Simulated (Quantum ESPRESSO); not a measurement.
An input for Quantum ESPRESSO 7.5 (TlI):

The input pw.in:

```
&CONTROL
  calculation = 'scf'
  prefix = 'pwscf'
  outdir = './tmp'
  pseudo_dir = './pseudo'
  tprnfor = .true.
  tstress = .true.
  disk_io = 'low'
/
&SYSTEM
  ibrav = 0
  nat = 2
  ntyp = 2
  ecutwfc = 55
  ecutrho = 440
  nbnd = 14
  input_dft = 'gaupbe'
  occupations = 'fixed'
  nqx1 = 2
  nqx2 = 2
  nqx3 = 2
  ecutfock = 82.5
  vdw_corr = 'grimme-d3'
  dftd3_version = 3
/
&ELECTRONS
  conv_thr = 1d-07
  electron_maxstep = 120
  mixing_beta = 0.7
  adaptive_thr = .true.
/
ATOMIC_SPECIES
Tl   204.3800 Tl_pbe_v1.2.uspp.F.UPF
I    126.9045 I.pbe-n-kjpaw_psl.0.2.UPF
CELL_PARAMETERS angstrom
   4.1980000000    0.0000000000    0.0000000000
   0.0000000000    4.1980000000    0.0000000000
   0.0000000000    0.0000000000    4.1980000000
ATOMIC_POSITIONS angstrom
Tl     0.0000000000    0.0000000000    0.0000000000
I      2.0990000000    2.0990000000    2.0990000000
K_POINTS automatic
4 4 4 0 0 0
```

Potentials or basis: SSSP 1.3 efficiency PBE.

Run with:

```console
$ OMP_NUM_THREADS=1 mpirun -n 2 pw.x -in pw.in > pw.out
```

Question: Does this run start?

Answer: The run stopped without a result. It printed:

pw.out:

```text
This program is part of the open-source Quantum ESPRESSO suite
     for quantum simulation of materials; please cite
         "P. Giannozzi et al., J. Phys.:Condens. Matter 21 395502 (2009);
         "P. Giannozzi et al., J. Phys.:Condens. Matter 29 465901 (2017);
         "P. Giannozzi et al., J. Chem. Phys. 152 154105 (2020);
     in publications or presentations arising from this work. More details at

     IMPORTANT: XC functional enforced from input :
     Exchange-correlation= GAUPBE
                           (   1   4  20   4   0   0   0)
[... 15 lines left out ...]
2. this process called "init", but exited without calling "finalize".
By rule, all processes that call "init" MUST call "finalize" prior to
exiting or it will be considered an "abnormal termination"

3. this process called "MPI_Abort" or "prte_abort" and the mca
parameter prte_create_session_dirs is set to false. In this case, the
run-time cannot detect that the abort call was an abnormal
termination. Hence, the only error message you will receive is this
one.

This may have caused other processes in the application to be

line.
```

Among its messages:

```text
program stopped due to: functional name unknown
```

The Quantum ESPRESSO run behind this (2 atoms in its input) lasted 1.1 s of wall time on 2 MPI ranks of Arm Neoverse V2. The host was shared with other jobs, which can slow a run.
